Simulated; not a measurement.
# TiS: course of a relaxation

These are results of DFT PBEsol, scalar-relativistic, plane waves, PAW, not measurements. (420 eV cutoff, 15×15×14 k-mesh, Gaussian smearing of 0.10 eV, no spin polarisation)

What was changed: uniaxial strain along a, with b, c and atoms relaxed: -2.0 %.

Command:

```bash
dft run input.yaml --threads 1 --pin off --max-ram 1331MiB --backend cpu --events-out ev --progress --plain --runs-dir out
```

Input:

```yaml
crystal:
  lattice:
    - [3.1560986466, 0.0, 0.0]
    - [-1.5780493233, 2.8029876662, 0.0]
    - [0.0, 0.0, 3.2013967923]
  atoms:
    - { symbol: Ti, position: [0.6666666667, 0.3333333333, 0.0] }
    - { symbol: S, position: [0.0, 0.0, 0.5] }
basis:
  ecutwfc: 420
kpoints:
  mp_grid: { grid: [15, 15, 14] }
hamiltonian:
  xc: pbesol
scf:
  occupations: { method: gaussian, width: 0.1 }
output:
  forces: true
  stress: true
  eigenvalues: true
relax:
  adjacent_minimum: "off"
  f_tol: 0.008
  max_steps: 40
  cell: { stress_tol: 0.015, fix: [a, angles] }
```

F is the free energy. Steps run on the plane waves of an earlier cell, but the last one, and at times one on the way, on a freshly chosen basis, so a repeated geometry can differ a little in energy. The held parts of the cell keep their stress, so P needn't end at zero.

Steps:

```tsv
step	F − F(1) (eV)	largest force component (eV/Å)	V (Å³/atom)	P (GPa)
1	0.0000	0.127	14.161	1.39
2	-0.0007	0.041	14.159	1.42
3	-0.0008	0.004	14.149	1.49
4	-0.0008	0.000	14.152	1.47
5	-0.0008	0.000	14.152	1.47
```

Relaxed structure:

```cif
data_structure
_symmetry_space_group_name_H-M 'P 1'
_symmetry_Int_Tables_number 1
_cell_length_a 3.1561
_cell_length_b 3.2170
_cell_length_c 3.1991
_cell_angle_alpha 90.000
_cell_angle_beta 90.000
_cell_angle_gamma 119.379
_cell_volume 28.30
loop_
_atom_site_label
_atom_site_type_symbol
_atom_site_fract_x
_atom_site_fract_y
_atom_site_fract_z
_atom_site_occupancy
Ti1 Ti 0.66774 0.33548 0.00000 1
S1 S 0.99892 0.99786 0.50000 1
```

Symmetry: Amm2, No. 38, orthorhombic system. Conventional cell: a = 3.199 Å, b = 3.156 Å, c = 5.607 Å, α = 90.00°, β = 90.00°, γ = 90.00°. Around Ti (site symmetry mm2) lie 6 S at 2.44 to 2.45 Å. S (site symmetry mm2) has 6 Ti at 2.44 to 2.45 Å as nearest neighbours.

The run converged. The run took of the order of 60 core-seconds.